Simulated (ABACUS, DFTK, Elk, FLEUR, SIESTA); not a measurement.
## PbS: energy against volume and a worked fit

The structure is cubic, space group Fm-3m (No. 225). Conventional cell: a = 5.931 Å, b = 5.931 Å, c = 5.931 Å, α = 90.00°, β = 90.00°, γ = 90.00°. Pb (site symmetry m-3m) has 6 S at 2.97 Å as nearest neighbours. Around S (site symmetry m-3m) lie 6 Pb at 2.97 Å.

The cell was scaled at fixed shape and fractions and run with SIESTA, files PseudoDojo sr-pbesol-0.4.1-standard, DZP (energy shift 0.003 Ry; two zetas on semicore shells); PBEsol, k mesh 8 × 8 × 8 on the cell of 2 atoms, fermi-dirac occupations of 0.05 eV, no spin polarisation, no spin-orbit coupling. Energies are those that the program minimises, any entropy of the smearing included.

```tsv
V (Å³/atom)	energy over the lowest row (meV/atom)
24.5206	18.909
25.0423	8.106
25.5641	1.938
26.0858	0.000
26.6075	?
27.1292	7.354
27.6509	15.828
```

Q: Fit the third-order Birch-Murnaghan form, give V0, B0 and B′, and predict the energy left open.

A: With y = (V0/V)^(2/3), E = E0 + (9 V0 B0/16) [(y - 1)³ B′ + (y - 1)² (6 - 4y)]. Least squares through the rows shown give V0 = 26.0765 Å³/atom, E0 = 0.027 meV, B0 = 58.82 GPa (1 eV/Å³ = 160.218 GPa) and B′ = 4.03, with a largest miss of 0.028 meV. At V = 26.6075 the form with these constants gives 1.946 meV; the run gave 1.944 meV an atom. Other set-ups at this level, from all their volumes (Å³/atom, GPa): ABACUS, PseudoDojo NC SR 0.4.1 PBEsol standard, plane waves: V0 25.720, B0 59.34; DFTK, PseudoDojo SR PBEsol 0.4.1 standard (PBEsol): V0 25.722, B0 59.34; Elk, all-electron APW+lo, large basis: V0 25.720, B0 59.14; FLEUR, all-electron, FLAPW: V0 25.715, B0 59.15. Measured volume: 26.15 Å³/atom (pmc:7248792, doi:10.3390/molecules25092097), so the fit lies -0.3 % from it. Measured modulus: 51 GPa (arxiv:cond-mat/0210013), so the fit lies +15.3 % from it. The runs are for a static lattice.

Wall-clock times with 2 atoms in the input, where recorded: PBEsol equation of state in SIESTA, 2.6 min on one thread, on Intel Xeon processors. The times give a sense of scale. The hosts were shared, so the times are rough.
